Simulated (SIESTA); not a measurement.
Runs of SIESTA 5.4.2 on AlAs. Symmetry: F-43m, No. 216, cubic system. Conventional cell: a = 5.661 Å, b = 5.661 Å, c = 5.661 Å, α = 90.00°, β = 90.00°, γ = 90.00°. As (site symmetry -43m) has 4 Al at 2.45 Å as nearest neighbours. Al (site symmetry -43m) has 4 As at 2.45 Å as nearest neighbours. 

```tsv
task	level	potentials or basis	spin	k mesh	energy shift	gap on the mesh (eV)	pressure (GPa)
band structure	PBE	PseudoDojo 0.4 standard (PBE files), TZP (energy shift 0.002 Ry; radii capped at 9.5 bohr)	off	8 × 8 × 8	0.002 Ry	(b)	3.6
band structure	PBE	PseudoDojo 0.4 standard (PBE files), DZ (energy shift 0.002 Ry; radii capped at 9.5 bohr)	off	8 × 8 × 8	0.002 Ry	1.65	5.8
single point	PBE	PseudoDojo 0.4 standard (PBE files), DZP (energy shift 0.003 Ry; two zetas on semicore shells)	off	8 × 8 × 8	0.003 Ry	1.57	(a)
band structure	PBE	PseudoDojo 0.4 standard (PBE files, fully relativistic), DZP (energy shift 0.002 Ry; radii capped at 9.5 bohr)	non-collinear, zero start, SOC	6 × 6 × 6	0.002 Ry	1.55	4.0
band structure	LDA	PseudoDojo 0.4 standard (LDA files), DZP (energy shift 0.002 Ry; radii capped at 9.5 bohr)	off	8 × 8 × 8	0.002 Ry	1.55	(c)
```

Alike in all rows: cell as given; smearing fermi-dirac 0.05 eV; grid cutoff 500 Ry.

Problem. Fill in the values left out.

Solution. (a) 3.5; (b) 1.62; (c) 0.0.

Caveats: the basis of atomic orbitals isn't converged, which shifts pressures, moduli and gaps; semicore shells carry a single zeta, which can move pressures by several GPa and volumes by a few percent (some runs); the basis has no polarisation orbitals (some runs).

A k mesh can miss the band edges, and rows without SOC leave out spin-orbit coupling on As.

Wall time of the runs with 2 atoms in the input: PBE band structure (2 runs), 15 to 62 s each; LDA band structure, 40 s; PBE band structure with spin-orbit coupling, 2.2 min; PBE single point, 3.1 min. They ran on one thread of Arm Neoverse V1 or Intel Xeon at 2.5 GHz (Skylake/Cascade Lake). Launch command of the longest: `siesta < AlAs.fdf > AlAs.out 2>&1`. The times give a sense of scale, and aren't a controlled comparison. The hosts were shared, so the times are rough.
